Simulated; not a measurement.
# Spin–orbit splittings in Th

```
CELL_PARAMETERS angstrom
-2.05500 2.05500 2.05500
2.05500 -2.05500 2.05500
2.05500 2.05500 -2.05500
ATOMIC_POSITIONS crystal
Th 0.00000 0.00000 0.00000
```

The cell comes from COD entry 9008553, which wasn't checked; take it as a given geometry.

Methods: DFT, PBE, all-electron LAPW, scalar-relativistic; DFT, PBE, all-electron LAPW, Dirac equation with spin-orbit coupling.

Numerical set-up: a Γ-centred 14×14×14 k mesh, Fermi–Dirac smearing of 0.03 eV, basis error target 1 meV/atom, no spin polarisation.

Levels between -4 and 1 eV, each run counted from its own valence-band top where it has a gap, else its Fermi level. Scalar levels are listed once for both spins; with the coupling every spinor state is counted. Levels near the edges of the range can cross them.

Q: At P (0.250, 0.250, 0.250) the scalar-relativistic levels are 0.40 (×3). What are they with spin–orbit coupling?

A: -0.46 (×2), 0.74 (×4).

Of two timed runs behind this, the shorter needed 6.5 s of wall time and the longer 72 s, on one thread (processor not recorded). The program was a development build.
